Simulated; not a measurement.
## CeSiO4: gradients before and after relaxing the atoms

Start: a structure deposited in the COD, atoms as given.

```cif
data_CeSiO4
_symmetry_space_group_name_H-M 'I4_1/amd:1'
_symmetry_Int_Tables_number 141
_cell_length_a 6.9564
_cell_length_b 6.9564
_cell_length_c 6.1953
_cell_angle_alpha 90.000
_cell_angle_beta 90.000
_cell_angle_gamma 90.000
loop_
_atom_site_label
_atom_site_type_symbol
_atom_site_symmetry_multiplicity
_atom_site_Wyckoff_symbol
_atom_site_fract_x
_atom_site_fract_y
_atom_site_fract_z
Ce Ce 4 a 0.0000 0.5000 0.2500
Si Si 4 b 0.5000 0.0000 0.2500
O O 16 h 0.5000 0.3202 0.8239
```

One atom of each set is listed; the run and its k-mesh use a cell of 12 atoms with edges of 5.81, 5.81, 5.81 Å.

Method: Kohn–Sham DFT, PBE, plane waves and PAW (field gradients read without the response of the frozen cores, which leaves them typically 4 to 6 % off), scalar-relativistic, 420 eV cutoff, Γ-centred 5×5×5 k-points, Fermi–Dirac smearing 0.02 eV.

The largest force at the start is 1.1 eV/Å. Relaxing the ions at fixed cell moves them by 0.045 Å at most (atom 10, O) and 0.037 Å rms.

| site | moved (Å) | first shell before | first shell after | V_zz before (10²¹ V/m²) | η before |
| --- | --- | --- | --- | --- | --- |
| Ce | 0.000 | 8 O at 2.27–2.36 Å | 8 O at 2.28–2.41 Å | -3.40 | 0.00 |
| Si | 0.000 | 4 O at 1.66 Å | 4 O at 1.63 Å | -2.16 | 0.00 |
| O | 0.045 | 1 Si at 1.66 Å, 2 Ce at 2.27–2.36 Å | 1 Si at 1.63 Å, 2 Ce at 2.28–2.41 Å | 4.89 | 0.34 |

Task: How do the gradients change?

Result: 

```
site  V_zz after  η after  change of V_zz
  Ce       -0.59     0.00           +2.81
  Si       -1.75     0.00           +0.41
   O        4.34     0.54           -0.55
```

The largest change of V_zz is on Ce, from -3.40 to -0.59. In per cent, |V_zz| changes by -83 on Ce, -19 on Si, -11 on O (all sites that start above 0.5). Where |V_zz| stays above 0.1, η moves most on O, from 0.34 to 0.54.

Without spin–orbit coupling the gradients at and beside Ce can be off by some per cent, at some sites by more.
Before: At this cell the PBE pressure is 6 GPa, so with PBE the cell would grow if it were relaxed.
After: At this cell the PBE pressure is 7 GPa, so with PBE the cell would grow if it were relaxed.

Cost: of two timed runs behind this (inputs of 12 atoms), the shorter took 7.1 s of wall time and the longer 18 s, on one thread of Intel Xeon 6975P-C (Granite Rapids). Launch command: `dft run input.yaml --threads 1 --pin off --max-ram 3072MiB --backend cpu --events-out ev --progress --plain --runs-dir out`. The hosts were shared with other jobs. The program was a development build.
